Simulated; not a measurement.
**ZnH2O2, one structure, two calculations**

Cell: a Materials Project structure (computed, not necessarily an observed phase), taken as it stands.

```xyz
20
Lattice="4.7945 0.0000 0.0000 0.0000 5.0422 0.0000 0.0000 0.0000 8.5447" Properties=species:S:1:pos:R:3 pbc="T T T"
Zn    0.3518    3.2515    1.0565
Zn    4.4427    0.7304    3.2159
Zn    2.7491    4.3118    7.4883
Zn    2.0454    1.7907    5.3288
H     1.2187    0.8783    1.3234
H     3.5758    3.3994    2.9490
H     3.6160    1.6428    7.2213
H     1.1786    4.1639    5.5957
H     0.1807    3.2178    7.1945
H     4.6138    0.6967    5.6226
H     2.5779    4.3455    1.3502
H     2.2166    1.8244    2.9222
O     0.8648    1.5860    1.9200
O     3.9297    4.1071    2.3523
O     3.2620    0.9351    6.6247
O     1.5325    3.4562    6.1924
O     4.2515    3.0964    7.8634
O     0.5430    0.5753    4.9537
O     1.8542    4.4669    0.6813
O     2.9403    1.9458    3.5910
```

Atom numbers follow the list; atoms alike are taken as one site, whose name carries the number of the first.

First run. Computed with an electronic-structure code: DFT, PBE, plane waves and PAW, scalar-relativistic, 420 eV cutoff, Γ-centred 5×5×3 k-points, Fermi–Dirac smearing 0.02 eV.

```tsv
site	atom	V_zz (10²¹ V/m²)	η
Zn	1	-2.00	0.18
H5	5	3.13	0.04
H9	9	3.05	0.05
O13	13	7.76	0.94
O17	17	7.28	0.91
```

Second run. The same atoms and settings, except that the functional is r2SCAN and the cutoff is 500 eV.

Task: Given the first result, estimate the second.

Result: 

| site | atom | V_zz | η | change of V_zz |
| --- | --- | --- | --- | --- |
| Zn | 1 | -2.03 | 0.18 | -0.03 |
| H5 | 5 | 3.04 | 0.04 | -0.09 |
| H9 | 9 | 2.97 | 0.05 | -0.08 |
| O13 | 13 | 8.16 | 0.86 | +0.40 |
| O17 | 17 | 7.73 | 0.82 | +0.45 |

The largest change of V_zz is on O17, from 7.28 to 7.73. In per cent, |V_zz| changes by +2 on Zn, -3 on H, +5 to +6 on O (all sites that start above 0.5).

For the first run: The largest force is 0.3 eV/Å, so the atoms aren't at the calculated equilibrium and relaxing them would move these values.
For the second run: With these PAW files V_zz is typically within 2 to 3 % of all-electron values, but misses above 10 % occur on Zn.

Run times: of two timed runs behind this (inputs of 20 atoms), the shorter took 42 s of wall time and the longer 90 s, on one thread of Arm Neoverse V1. Launch command: `dft run input.yaml --threads 1 --pin off --max-ram 2560MiB --backend cpu --events-out ev --progress --plain --runs-dir out`. The hosts were shared with other jobs. The program was a development build.
